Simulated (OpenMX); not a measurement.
Runs of OpenMX 3.8.5 on SiOs. It takes space group Pm-3m (No. 221, cubic). Conventional cell: a = 2.938 Å, b = 2.938 Å, c = 2.938 Å, α = 90.00°, β = 90.00°, γ = 90.00°. Os (site symmetry m-3m) is surrounded by 8 Si at 2.54 Å. Si (site symmetry m-3m) has 8 Os at 2.54 Å as nearest neighbours. The cell comes from a database or a generator and needn't be the stable form of this composition.

```tsv
task	level	potentials or basis	spin	U	cell	k mesh	SCF threshold	max SCF cycles	grid points, held for all volumes	k mesh for the DOS	hubbard projector	other keys	gap on the mesh (eV)	pressure (GPa)
single point	PBE	OpenMX 2013 PBE set, Os7.0-s3p2d2f1, Si7.0-s2p2d1, grid cutoff 400 Ry	off	-	as given	9 × 9 × 9	1e-08 Ha	100	-	-	-	-	none	8.7
single point	PBE	OpenMX 2013 PBE set, Os7.0-s3p2d2f1, Si7.0-s2p2d1, grid cutoff 400 Ry	off	-	atoms moved at random, drawn with an rms of 0.05 Å	9 × 9 × 9	1e-08 Ha	100	-	-	-	-	none	9.3
density of states	PBE	OpenMX 2013 PBE set (Si with 2p valence), Os7.0-s3p2d2f1, Si7.0H-s2p3d1, grid cutoff 400 Ry	off	-	volume scaled by 0.92	9 × 9 × 9	1e-08 Ha	100	-	12 × 12 × 12	-	-	none	(a)
atomic charges	LDA+U	OpenMX 2013 LDA set, Os7.0-s3p2d2f1, Si7.0-s2p2d1, grid cutoff 400 Ry	non-collinear, ferromagnetic start	Os U = 4 eV	as given	7 × 7 × 7	1e-07 Ha	120	-	-	full	scf.eigen.lib = lapack; scf.lapack.dste = dstevx	none	-
```

Alike in all rows: smearing fermi-dirac 0.05 eV.

Task: Estimate the missing entries.

Result: (a) 42.2.

Caveats: the basis of atomic orbitals isn't converged, which shifts pressures, moduli and gaps; the real-space grid is too coarse here: the forces don't sum to zero and aren't listed, and the energy moves when atoms move against the grid (some runs); U acts on the first radial function of the shell alone, so its value doesn't carry over to other programs (some runs); the U is typed as a test and isn't derived for this compound (some runs).

A k mesh can miss the band edges, and the runs leave out spin-orbit coupling on Os.

A gap of «none» marks a metal or a gap under the smearing width.

The runs don't all hold the same shells in valence.

Time and hardware: 4 timed runs behind this (inputs of 2 atoms) took 2.1 to 20 min of wall time each, on one thread of Arm Neoverse V1 or Arm Neoverse V2. Launch command of the longest: `openmx SiOs.dat -nt 1 > SiOs.std`. The hosts were shared with other jobs.
